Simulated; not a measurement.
## MgRh: what symmetry allows forces and stress to be

```
Mg Rh
1.0
     3.09920    0.00000    0.00000
     0.00000    3.09920    0.00000
     0.00000    0.00000    3.09920
Mg Rh
1 1
Direct
  0.00000 0.00000 0.00000
  0.52904 0.50000 0.50000
```

All numbers below come from DFT PBE, scalar-relativistic, plane waves, PAW.

Cutoff 420 eV; k points 12×12×12 on the computed 2-atom cell (Γ-centred); Gaussian smearing, width 0.10 eV; no spin polarisation.

This distorted cell has space group P4mm, with 8 operations.

Task: Without a calculation: in which directions can each atom feel a force?

Result: A force must be left unchanged by every operation that keeps its atom in place, so it lies in the space that those operations leave fixed. Atoms that the group maps onto each other feel forces of one size.
```json
{"atom": "Mg1", "site symmetry": "4mm", "operations at the site": "8", "equivalent to atom": "1", "allowed force (Cartesian)": "along (1.00, 0.00, 0.00)"}
{"atom": "Rh2", "site symmetry": "4mm", "operations at the site": "8", "equivalent to atom": "2", "allowed force (Cartesian)": "along (1.00, 0.00, 0.00)"}
```

That leaves 2 independent force components of 6, tied by 1 condition that the forces sum to zero, so 1 remains. A relaxation in this cell that keeps the symmetry moves the atoms in these directions alone.

Task: And the stress tensor?

Result: It must be invariant under the point group, which leaves 2 independent components: yz, xz, xy vanish; yy = zz.

Task: Do the computed values obey this?

Result: Yes. Forces (eV/Å):
```
Mg1  0.517  0.000  0.000
Rh2 -0.517  0.000  0.000
```

Stress (GPa, compression positive, xx yy zz yz xz xy): 2.70 3.11 3.11 0.00 0.00 0.00. The program imposes the same operations on density, forces and stress, so this confirms the analysis and is no independent test of the calculation.

Timing: the PBE single point behind this (2 atoms in its input) took 8.3 s on one thread (processor not recorded). Launch command: `dft run input.yaml --threads 1 --pin off --max-ram 1331MiB --backend cpu --events-out ev --progress --plain --runs-dir out`. The program was a development build.
